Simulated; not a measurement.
# CuO (Cccm): further runs, part 2 of 2

Earlier steps stand in the parts before.

## 4. Band structure, r2SCAN+U

Input file input.yaml:

```yaml
crystal:
  lattice:
    - [1.990968, -2.15355, 0.0]
    - [1.990968, 2.15355, 0.0]
    - [0.0, 0.0, 5.155928]
  atoms:
    - { symbol: Cu, position: [0.5, 0.0, 0.0] }
    - { symbol: Cu, position: [0.0, 0.5, 0.5] }
    - { symbol: O, position: [0.5, 0.5, 0.25] }
    - { symbol: O, position: [0.5, 0.5, 0.75] }
hamiltonian:
  xc: r2scan
  pseudopotentials: { kind: paw }
  hubbard: { sites: [{ species: Cu, l: d, u_eff: 4.5 }] }
kpoints:
  mp_grid: { grid: [9, 9, 5] }
  band_path:
    path:
      - [[0.0, 0.0, 0.0], [0.463677429, 0.463677429, 0.0], [0.0, 0.5, 0.0], [0.0, 0.5, 0.5], [0.463677429, 0.463677429, 0.5], [0.0, 0.0, 0.5], [0.0, 0.0, 0.0], [-0.5, 0.5, 0.0], [-0.463677429, 0.536322571, 0.0], [-0.463677429, 0.536322571, 0.5], [-0.5, 0.5, 0.5], [-0.5, 0.5, 0.0]]
      - [[0.0, 0.0, 0.5], [-0.5, 0.5, 0.5]]
    npoints: 14
scf:
  occupations: { method: fermi_dirac, width: 0.05 }
  n_extra_bands: 10
output:
  forces: true
  stress: true
  eigenvalues: true
  fatbands: false
  write_density: true
  write_potential: true
  elf: true
  volumetric_format: npy
```

On the command line:

```bash
$ dft run input.yaml --threads 2 --pin off --max-ram 5632MiB --backend cpu --events-out ev --progress --plain --runs-dir out
```

Run time: 16 s. Hardware: 2 threads of Arm Neoverse V2, shared host; peak memory 0.63 GiB.

It converged, with:

```yaml
Free_energy: -14395.2234 eV
Pressure: -2.7 GPa
Band_gap_on_the_k_mesh: none (metal or under the smearing width)
```

Stress tensor (GPa, compression positive):
```
-2.36  0.00  0.00
 0.00 -3.03  0.00
 0.00  0.00 -2.74
```

Levels at the corners of the path, in eV from the Fermi level:
```tsv
point	band 22	band 23	band 24	band 25	band 26	band 27	band 28	band 29
Γ	-3.29	-2.87	-2.34	0.61	0.83	1.98	7.01	8.18
X	-3.73	-2.08	-2.01	-1.76	1.26	3.14	7.94	10.25
S	-2.72	-2.56	-2.01	0.31	0.56	4.57	6.75	7.37
R	-2.95	-2.81	-2.75	-0.24	0.70	5.14	6.77	9.09
A	-2.67	-2.36	-2.36	-0.49	-0.49	4.94	4.94	11.23
Z	-3.12	-2.11	-2.11	0.19	0.19	4.14	4.14	12.74
Γ	-3.29	-2.87	-2.34	0.61	0.83	1.98	7.01	8.18
Y	-3.73	-2.07	-1.93	-1.79	1.27	3.00	8.15	10.23
X1	-3.73	-2.08	-2.01	-1.76	1.26	3.14	7.94	10.25
A1	-2.67	-2.36	-2.36	-0.49	-0.49	4.94	4.94	11.23
T	-2.65	-2.33	-2.33	-0.50	-0.50	4.89	4.89	11.21
Y	-3.73	-2.07	-1.93	-1.79	1.27	3.00	8.15	10.23
Z	-3.12	-2.11	-2.11	0.19	0.19	4.14	4.14	12.74
T	-2.65	-2.33	-2.33	-0.50	-0.50	4.89	4.89	11.21
```

Eigenvalues of the final occupation matrices:
```csv
site,spin,trace,eigenvalues
site 1,1,4.74,0.78 0.97 0.99 0.99 1.00
site 2,1,4.74,0.78 0.97 0.99 0.99 1.00
```

Caveat: the run has no spin polarisation; U without spin polarisation on a metal has little footing; the PAW data sets come from PBE, with cores solved anew for the run's functional, which leaves a small shift of forces and pressure.

## 5. Single point, PBE, 10.39 Å³/atom (volume scaled by 0.94)

Input file input.yaml:

```yaml
crystal:
  lattice:
    - [1.9503245957, -2.1095876644, 0.0]
    - [1.9503245957, 2.1095876644, 0.0]
    - [0.0, 0.0, 5.0506754463]
  atoms:
    - { symbol: Cu, position: [0.5, 0.0, 0.0] }
    - { symbol: Cu, position: [0.0, 0.5, 0.5] }
    - { symbol: O, position: [0.5, 0.5, 0.25] }
    - { symbol: O, position: [0.5, 0.5, 0.75] }
hamiltonian:
  xc: pbe
  pseudopotentials: { kind: nc, accuracy: standard }
kpoints:
  mp_grid: { grid: [9, 9, 5] }
scf:
  occupations: { method: fermi_dirac, width: 0.05 }
output:
  forces: true
  stress: true
  eigenvalues: true
```

Potentials or basis: PseudoDojo standard (PBE files).

On the command line:

```bash
$ dft run input.yaml --threads 2 --pin off --max-ram 5632MiB --backend cpu --events-out ev --progress --plain --runs-dir out
```

Run time: 8 s. Hardware: 2 threads of Arm Neoverse V2, shared host; peak memory 0.54 GiB.

The run converged. Its results:

```yaml
Free_energy: -11217.0082 eV
Pressure: 12.5 GPa
Band_gap_on_the_k_mesh: none (metal or under the smearing width)
```

Caveat: the run has no spin polarisation; semilocal functionals often make such compounds metallic where correlation or magnetic order opens a gap, which also shifts bond lengths.

## 6. Single point, PBE, 10.61 Å³/atom (volume scaled by 0.96)

Edit input.yaml of step 5 so:

```diff
@@ -2,5 +2,5 @@
   lattice:
-    - [1.9503245957, -2.1095876644, 0.0]
-    - [1.9503245957, 2.1095876644, 0.0]
-    - [0.0, 0.0, 5.0506754463]
+    - [1.9640597285, -2.1244444051, 0.0]
+    - [1.9640597285, 2.1244444051, 0.0]
+    - [0.0, 0.0, 5.0862447552]
   atoms:
```

Potentials or basis: PseudoDojo standard (PBE files).

On the command line:

```bash
$ dft run input.yaml --threads 2 --pin off --max-ram 5632MiB --backend cpu --events-out ev --progress --plain --runs-dir out
```

It took 8 s on 2 threads of Arm Neoverse V2, shared host; peak memory 0.55 GiB.

The run converged. Its results:

```
Free energy            : -11217.0655 eV
Pressure               : 8.3 GPa
Band gap on the k mesh : none (metal or under the smearing width)
```

Caveat: the run has no spin polarisation; semilocal functionals often make such compounds metallic where correlation or magnetic order opens a gap, which also shifts bond lengths.

## 7. Single point, PBE, 10.83 Å³/atom (volume scaled by 0.98)

Edit input.yaml of step 6 so:

```diff
@@ -2,5 +2,5 @@
   lattice:
-    - [1.9640597285, -2.1244444051, 0.0]
-    - [1.9640597285, 2.1244444051, 0.0]
-    - [0.0, 0.0, 5.0862447552]
+    - [1.977605396, -2.1390962088, 0.0]
+    - [1.977605396, 2.1390962088, 0.0]
+    - [0.0, 0.0, 5.1213234137]
   atoms:
```

On the command line:

```bash
$ dft run input.yaml --threads 2 --pin off --max-ram 5632MiB --backend cpu --events-out ev --progress --plain --runs-dir out
```

Wall time 8.2 s (2 threads of Arm Neoverse V2, shared host); peak memory 0.55 GiB.

It converged, with:

* Free energy: -11217.1009 eV
* Pressure: 4.6 GPa
* Band gap on the k mesh: none (metal or under the smearing width)

Caveat: the run has no spin polarisation; semilocal functionals often make such compounds metallic where correlation or magnetic order opens a gap, which also shifts bond lengths.

## 8. Single point, PBE, 11.05 Å³/atom

Edit input.yaml of step 7 so:

```diff
@@ -2,5 +2,5 @@
   lattice:
-    - [1.977605396, -2.1390962088, 0.0]
-    - [1.977605396, 2.1390962088, 0.0]
-    - [0.0, 0.0, 5.1213234137]
+    - [1.990968, -2.15355, 0.0]
+    - [1.990968, 2.15355, 0.0]
+    - [0.0, 0.0, 5.155928]
   atoms:
```

On the command line:

```bash
$ dft run input.yaml --threads 2 --pin off --max-ram 5632MiB --backend cpu --events-out ev --progress --plain --runs-dir out
```

It took 8.2 s on 2 threads of Arm Neoverse V2, shared host; peak memory 0.56 GiB.

The run converged. Its results:

| Quantity | Value |
| --- | --- |
| Free energy | -11217.1166 eV |
| Pressure | 1.2 GPa |
| Band gap on the k mesh | none (metal or under the smearing width) |

Caveat: the run has no spin polarisation; semilocal functionals often make such compounds metallic where correlation or magnetic order opens a gap, which also shifts bond lengths.

## 9. Single point, PBE, 11.27 Å³/atom (volume scaled by 1.02)

Edit input.yaml of step 8 so:

```diff
@@ -2,5 +2,5 @@
   lattice:
-    - [1.990968, -2.15355, 0.0]
-    - [1.990968, 2.15355, 0.0]
-    - [0.0, 0.0, 5.155928]
+    - [2.0041536028, -2.1678123362, 0.0]
+    - [2.0041536028, 2.1678123362, 0.0]
+    - [0.0, 0.0, 5.1900742137]
   atoms:
```

Potentials or basis: PseudoDojo standard (PBE files).

On the command line:

```bash
$ dft run input.yaml --threads 2 --pin off --max-ram 5632MiB --backend cpu --events-out ev --progress --plain --runs-dir out
```

It took 8.9 s on 2 threads of Arm Neoverse V2, shared host; peak memory 0.56 GiB.

It converged, with:

```
Free energy            : -11217.1149 eV
Pressure               : -1.8 GPa
Band gap on the k mesh : none (metal or under the smearing width)
```

Caveat: the run has no spin polarisation; semilocal functionals often make such compounds metallic where correlation or magnetic order opens a gap, which also shifts bond lengths.

## 10. Single point, PBE, 11.50 Å³/atom (volume scaled by 1.04)

Edit input.yaml of step 9 so:

```diff
@@ -2,5 +2,5 @@
   lattice:
-    - [2.0041536028, -2.1678123362, 0.0]
-    - [2.0041536028, 2.1678123362, 0.0]
-    - [0.0, 0.0, 5.1900742137]
+    - [2.0171679519, -2.1818894341, 0.0]
+    - [2.0171679519, 2.1818894341, 0.0]
+    - [0.0, 0.0, 5.2237769386]
   atoms:
```

On the command line:

```bash
$ dft run input.yaml --threads 2 --pin off --max-ram 5632MiB --backend cpu --events-out ev --progress --plain --runs-dir out
```

Run time: 9.9 s. Hardware: 2 threads of Arm Neoverse V2, shared host; peak memory 0.57 GiB.

The run converged. Its results:

- Free energy: -11217.0976 eV
- Pressure: -4.5 GPa
- Band gap on the k mesh: none (metal or under the smearing width)

Caveat: the run has no spin polarisation; semilocal functionals often make such compounds metallic where correlation or magnetic order opens a gap, which also shifts bond lengths.

## 11. Single point, PBE, 11.72 Å³/atom (volume scaled by 1.06)

Edit input.yaml of step 10 so:

```diff
@@ -2,5 +2,5 @@
   lattice:
-    - [2.0171679519, -2.1818894341, 0.0]
-    - [2.0171679519, 2.1818894341, 0.0]
-    - [0.0, 0.0, 5.2237769386]
+    - [2.0300165018, -2.1957871937, 0.0]
+    - [2.0300165018, 2.1957871937, 0.0]
+    - [0.0, 0.0, 5.2570503003]
   atoms:
```

On the command line:

```bash
$ dft run input.yaml --threads 2 --pin off --max-ram 5632MiB --backend cpu --events-out ev --progress --plain --runs-dir out
```

It took 8.2 s on 2 threads of Arm Neoverse V2, shared host; peak memory 0.58 GiB.

It converged, with:

| Quantity | Value |
| --- | --- |
| Free energy | -11217.0663 eV |
| Pressure | -6.8 GPa |
| Band gap on the k mesh | none (metal or under the smearing width) |

Caveat: the run has no spin polarisation; semilocal functionals often make such compounds metallic where correlation or magnetic order opens a gap, which also shifts bond lengths.

## 12. Equation of state, PBE

Potentials or basis: PseudoDojo standard.

No new run: the results of the series are fitted here.

Results:

* Equilibrium volume: 11.14 Å³/atom
* Bulk modulus at fixed shape and positions: 153 GPa
* Pressure derivative of the bulk modulus: 4.7

Energy against volume, from the lowest point:
| volume (Å³/atom) | energy (meV/atom) |
| --- | --- |
| 10.390 | 27.12 |
| 10.611 | 12.79 |
| 10.832 | 3.95 |
| 11.053 | 0.00 |
| 11.274 | 0.43 |
| 11.496 | 4.76 |
| 11.717 | 12.59 |

Caveat: the cell was scaled at fixed shape and fractional positions, which overstates the stiffness of a crystal with free parameters, most of all of layers and chains; the run has no spin polarisation.

## 13. Summary

| task | level | potentials or basis | U | cutoff (eV) | points for each segment of the path | hubbard projectors | double counting | gap on the mesh (eV) | pressure (GPa) |
| --- | --- | --- | --- | --- | --- | --- | --- | --- | --- |
| band structure | PBEsol | built-in PAW | - | 420 | 14 | - | - | none | -6.0 |
| band structure | PBEsol+U | built-in PAW | Cu d U = 5.3 eV | 420 | 14 | ortho-atomic (the default) | fll (the default) | none | -3.2 |
| band structure | r2SCAN+U | built-in PAW | Cu d U = 4.5 eV | 500 | 14 | ortho-atomic (the default) | fll (the default) | none | -2.7 |
| equation of state | PBE | PseudoDojo standard | - | 1252 | - | - | - | - | - |

Alike in all rows: no spin polarisation; cell as given; k mesh 9 × 9 × 5; smearing fermi-dirac 0.05 eV.

Caveats: the run has no spin polarisation; the PAW data sets come from PBE, with cores solved anew for the run's functional, which leaves a small shift of forces and pressure (some runs); U without spin polarisation on a metal has little footing (some runs); semilocal functionals often make such compounds metallic where correlation or magnetic order opens a gap, which also shifts bond lengths (some runs); the cell was scaled at fixed shape and fractional positions, which overstates the stiffness of a crystal with free parameters, most of all of layers and chains (some runs).

Total energies depend on the potentials used, so only differences within one code and one set of settings carry meaning.
